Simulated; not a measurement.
Crystal: TiAl.

```
CELL_PARAMETERS angstrom
2.86726 0.00000 0.00000
-1.43363 2.48312 0.00000
0.00000 0.00000 4.67808
ATOMIC_POSITIONS crystal
Ti 0.00000 0.00000 0.00000
Al 0.33333 0.66667 0.50000
```

The cell comes from a database or a generator and needn't be the stable form of this composition.

Base run:

| Quantity | Value |
| --- | --- |
| Program | unnamed code |
| Functional | PBEsol |
| Potentials or basis | all-electron LAPW, scalar-relativistic |
| Cutoff | 225 eV (chosen from the basis error) |
| Basis error allowed | 0.001 eV/atom |
| k mesh | 11 × 11 × 6 |
| Occupations | fermi-dirac, width 0.05 eV |
| Spin | no spin polarisation |

Its results: pressure -2.9 GPa.

Task: The run is repeated on the same cell with these changes: functional from PBEsol to r2SCAN. What comes out?

Result: Pressure -1.0 GPa.

Wall times with 2 atoms in the input: PBEsol band structure, 18 s; r2SCAN band structure, 24 s. They ran on one thread of Arm Neoverse V1. This isn't a like-for-like benchmark. The hosts were shared with other jobs. The program was a development build.
